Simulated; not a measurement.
ZnS: opening a crack plane

ZnS, F-43m, a = 5.389 Å. The compound has several low-lying forms, and this is one of them. The program: r2SCAN, PAW, 500 eV, Γ-centred 4×6×2 mesh on 12 atoms, Gaussian smearing 0.05 eV; no spin polarisation. One cut on (0-11) per cell of 12 atoms is opened rigidly by x, between planes of S+Zn and S+Zn that stand 1.91 Å apart; y is the energy per area (20.536 Å², 1 eV/Å² = 16.02 J/m²).

```tsv
x (Å)	y (J/m²)
0.00	0.000
0.25	0.156
0.50	0.471
0.75	0.803
1.00	?
1.50	1.481
2.00	1.684
3.00	1.832
4.50	1.873
6.00	1.878
```

**Question.** Fit the universal binding curve y = W[1 − (1 + x/l) e^(−x/l)] to the other rows, give the peak stress, and predict the missing value.

**Answer.** Least squares gives W = 1.88 J/m² and l = 0.515 Å. The stress dy/dx peaks at x = l with W/(e l) = 13.4 GPa, for rigid faces. At x = 1.00: x/l = 1.942, y = 1.087 J/m². The run gave 1.090 J/m², so the fit is 0.003 J/m² too low, within the rms miss on the fitted rows (0.005 J/m²).

Cost: 12 runs of about 15 core-minutes in all, on Intel Xeon Platinum 8259CL (Skylake/Cascade Lake) (shared hosts).